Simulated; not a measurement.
## Two runs on MnSe

The cell comes from COD entry 1010117, which wasn't checked; take it as a given geometry. It is an old determination, and later ones may differ. The listed cell was then made from it by scaling, straining or moving an atom.

First run: DFT, PBE, all-electron LAPW, scalar-relativistic.

Command: `dft run input.yaml --threads 1 --pin off --max-ram 3072MiB --backend cpu --events-out ev --progress --plain --runs-dir out` The run took 2.6 min on 1 thread of Arm Neoverse V1 (shared host).

```yaml
crystal:
  lattice:
    - [0.0, 2.9482938651, 2.9482938651]
    - [2.9482938651, 0.0, 2.9482938651]
    - [2.9482938651, 2.9482938651, 0.0]
  atoms:
    - { symbol: Mn, position: [0.0, 0.0, 0.0], spin: 4.0 }
    - { symbol: Se, position: [0.25, 0.25, 0.25] }
magnetization:
  spin_polarized: true
kpoints:
  mp_grid: { grid: [10, 10, 10] }
scf:
  occupations: { method: fermi_dirac, width: 0.05 }
hamiltonian:
  xc: pbe
  pseudopotentials: { kind: all_electron, lapw: { basis_error: 0.001 } }
output:
  forces: true
  stress: true
relax:
  f_tol: 0.005
  max_steps: 80
  cell: {}
```

Result: converged; relaxed volume 26.092 Å³/atom; moment 4.98 μB; 28 SCF iterations in all.

The input is then changed:

```diff
@@ -16,4 +16,5 @@
   xc: pbe
   pseudopotentials: { kind: all_electron, lapw: { basis_error: 0.001 } }
+  hubbard: { sites: [{ species: Mn, l: d, u_eff: 1.0 }], double_counting: fll }
 output:
   forces: true
```

Question: Predict the outcome of the changed run.

Answer: It converged; relaxed volume 26.509 Å³/atom; moment 5.00 μB; 34 SCF iterations in all.

The results part of its log:

```
SCF 1 converged in 10 iterations: F = -97654.289703 eV  dr2 = 1.96e-8
SCF converged after 3 iterations
Magnetization: 4.9998 μB (21.9999 up, 17.0001 down)
Absolute magnetization: 4.9999 μB (∫|ρ↑−ρ↓|)
Spin contamination: 0.0149 ħ² per cell (⟨S²⟩ above its minimum at these occupations)
Per-site moments (μB) at R_I (Å): [(4.493570844003656, 1.2655097279999548), (0.08299199982314676, 1.2392629894555134)]
Free energy (F): -97654.289703 eV
Harris-Foulkes:  -97654.289703 eV  (|F-HF|=1.82e-9)
Internal energy: -97654.289627 eV  (E = F + TS)
E sigma→0 (E₀):  -97654.289665 eV
Entropy (-TS):   -0.000076 eV (-0.038 meV/atom)
Fermi energy:    7.881650 eV
--- Per-component energies (eV) ---
  E_band       = -1988.793959
  E_kinetic    = 99622.244440
  E_xc         = -3821.054347
  E_hubbard    = 0.170806  (on-site DFT+U / exact-exchange correction)
  E_vhub       = -2.314056  (the Hubbard potential's part of the band-sum identity)
  E_electrostatic = -193455.650526  (all electrons and nuclei)
  E_smearing   = -0.000076  (= −TS)
  E_closure    = 0.000000  (closes the sum)
  E_atoms      = -97640.908328  (free atoms, spherical and without spin; not in F)
  Σ components = -97654.289703   (vs F -97654.289703, Δ=0.00e0)
  Basis errors (estimates in eV, not in F): energy 4.8e-4 per atom: plane waves 4.3e-4 (2.6e-4 summed), levels above the bands 6.6e-48, relativity 3.7e-8, radial functions 4.6e-5, core shells 1.1e-8; eigenvalues (radial functions only) 6.2e-7; not estimated: angular momenta, meshes, grids; target (lapw.basis_error) 1.0e-3; muffin-tin radii Mn 1.266 Å, Se 1.239 Å
--- Forces (eV/Å), atoms counted from 1 ---
  atom   1  Mn     0.00000000    -0.00000000    -0.00000000
  atom   2  Se     0.00000000    -0.00000000    -0.00000000
  max |Σ_I F_I| component: 4.77e-18 eV/Å
--- Stress (GPa, compression-positive) ---
        0.003847      -0.000000      -0.000000
       -0.000000       0.003847       0.000000
       -0.000000       0.000000       0.003847
  P = ⅓ Tr σ = 0.0038 GPa (0.038 kbar)
--- Relaxed structure (3 steps of the walk, 3 accepted, 1 SCFs on fresh bases) ---
  F+E_penalty+E_count = -97654.28970308 eV   max|allowed force component| = 1.084e-18 eV/Å   (the final SCF, on the basis selected at the relaxed cell)
  cell:  # Å, volume = 53.0186 Å³
    - [-1.958533625144242e-34, 2.9817138643933596, 2.9817138643933596]
    - [2.9817138643933596, 1.1719355675659856e-33, 2.9817138643933596]
    - [2.9817138643933596, 2.9817138643933596, 1.61300370916351e-33]
  atoms:
    - { symbol: Mn, position: [-6.294195332645972e-35, 1.201000514823799e-34, 1.4119411151611238e-34] }
    - { symbol: Se, position: [0.25, 0.25, 0.25] }
```
